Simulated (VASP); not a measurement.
Crystal: InTe.

```
Te In
1.0
     0.00000    3.08000    3.08000
     3.08000    0.00000    3.08000
     3.08000    3.08000    0.00000
Te In
1 1
Direct
  0.50000 0.50000 0.50000
  0.00000 0.00000 0.00000
```

```yaml
Program: VASP 6.6.1
Task: relaxation of cell and atoms
Functional: PBE
Potentials_or_basis: VASP PAW PBE potentials, release 64 (Te, In)
Cutoff: 580 eV
k_mesh: 8 × 8 × 8
Occupations: fermi-dirac, width 0.05 eV
Spin: no spin polarisation
```

At the start: pressure 3.2 GPa; volume 29.22 Å³/atom.

Task: Where does the relaxation end?

Result: Over 3 steps the energy falls by 18.0 meV/atom and the volume is 31.17 Å³/atom (+6.7 %); space group Fm-3m (No. 225, to 0.05 Å).

The path:
| step | energy change (eV) | largest force (eV/Å) | pressure (GPa) | volume (Å³) |
| --- | --- | --- | --- | --- |
| 1 | 0.0000 | 0.0000 | 3.15 | 58.44 |
| 2 | -0.0338 | 0.0000 | -0.67 | 63.43 |
| 3 | -0.0361 | 0.0000 | 0.02 | 62.34 |

Final structure:
```xyz
2
Lattice="0.0000 3.1472 3.1472 3.1472 0.0000 3.1472 3.1472 3.1472 0.0000" Properties=species:S:1:pos:R:3 pbc="T T T"
Te    3.1472    3.1472    3.1472
In    0.0000    0.0000    0.0000
```

Timing: the PBE cell relaxation behind this (2 atoms in its input) took 18 s on one MPI rank of Intel Xeon 6975P-C (Granite Rapids). The command was `mpirun -np 1 vasp_std > vasp.out`. The host was shared with other jobs, which can slow a run.
